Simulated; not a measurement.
## Al3GaN4 on a mismatched substrate

Level of theory: DFT r2SCAN, scalar-relativistic, plane waves, PAW. (500 eV cutoff, 6×6×6 k-mesh, Gaussian smearing of 0.02 eV, no spin polarisation)

Starting point, cell and atoms relaxed:

```
Al Ga N
1.0
     4.40124    0.00000    0.00000
     0.00000    4.40124    0.00000
     0.00000    0.00000    4.40124
Al Ga N
3 1 4
Direct
  0.50000 0.50000 0.00000
  0.50000 0.00000 0.50000
  0.00000 0.50000 0.50000
  0.00000 0.00000 0.00000
  0.74446 0.74446 0.25554
  0.74446 0.25554 0.74446
  0.25554 0.74446 0.74446
  0.25554 0.25554 0.25554
```

The a-b plane is strained alike in both directions, as on a substrate, while c and the atoms relax within the symmetry that the strain leaves. Stress is positive in compression; energies are free energies at the smearing used, per atom.

```
strain (%) c (Å)  σ in plane (GPa)  ΔE (meV/atom)
      -3.0  4.5323             10.00          19.12
      -1.5  4.4687              4.69           4.58
      +0.0  4.4012              0.00           0.00
      +1.5  4.3293             -4.14           4.21
      +3.0  4.2524             -7.78          16.14
```

Task: Get the biaxial modulus twice, from the stresses and from the energies of the innermost pair.

Result: From stress: M = −Δσ/Δε = (4.69 − (-4.14)) / 0.030 = 294 GPa. Two in-plane directions each store σε/2, so the energy density is Mε²: M = (mean ΔE)/(V ε²) = 4.40 meV / (10.657 Å³ × 0.015²) × 0.16022 GPa Å³/meV = 294 GPa. The two agree.

Task: How well does Mε², with M from the stresses, predict the outermost points?

Result: 17.6 meV predicted against 19.1 computed at -3.0 %; 17.6 meV predicted against 16.1 computed at +3.0 %. Compression costs more than stretching, the usual sign of bonds that stiffen as they shorten.

Task: How does c respond, and up to what thickness can a film with 1 % or 2 % misfit stay coherent on a thick substrate?

Result: c answers with ε_c = −1.06 ε. In an isotropic solid that ratio is 2ν/(1 − ν), so ν = r/(2 + r) = 0.35. A film of thickness h stores Mε²h per area, 29.4 mJ/m² per nm at 1 %. The Matthews–Blakeslee balance for pure edge misfit dislocations, h = b/(8πf(1 + ν)) × (ln(h/b) + 1), with b taken as the in-plane vector a = 4.40 Å, solved by iteration, gives 4.3 nm at f = 1 % and 1.4 nm at 2 %. This is an isotropic estimate in which the moduli cancel; the real Burgers vector, glide system, anisotropy and slow kinetics can shift it by a factor of a few, mostly upward.

The film responds almost harmonically. The outermost energies miss the quadratic prediction by nearly equal amounts in opposite directions, which points to a cubic anharmonic term rather than an error in the modulus. The match between the stress and energy routes shows internal consistency, not the accuracy of the functional.

The strong response of c reflects the tetrahedral network. Bending bond angles costs less than changing the length of the polar Al–N and Ga–N bonds, so in-plane strain is probably taken up largely by rotating bonds towards or away from the c axis. This compensation is incomplete, and the cell volume still shrinks under compression and grows under tension.

Both the modulus and the Poisson ratio of 0.35 belong to a cube-face film. Zinc-blende-type nitrides are normally stiffer under biaxial strain in a (111) plane, so the values should not be carried over to that orientation, nor to basal-plane films of wurtzite, the usual ground-state structure of AlN and GaN.

Run times: 10 of the runs behind this (inputs of 8 atoms) took 11 s to 1.7 min of wall time each (median 47 s), on 2 threads of Intel Xeon at 2.5 GHz (Skylake/Cascade Lake). Of these: r2SCAN single point, 11 s; r2SCAN cell relaxation (4 runs), 71 s to 1.7 min each. Launch command: `dft run input.yaml --threads 2 --pin off --max-ram 5120MiB --backend cpu --events-out ev --progress --plain --runs-dir out`. The times give a sense of scale, and aren't a controlled comparison. The hosts were shared, and the program was a development build.
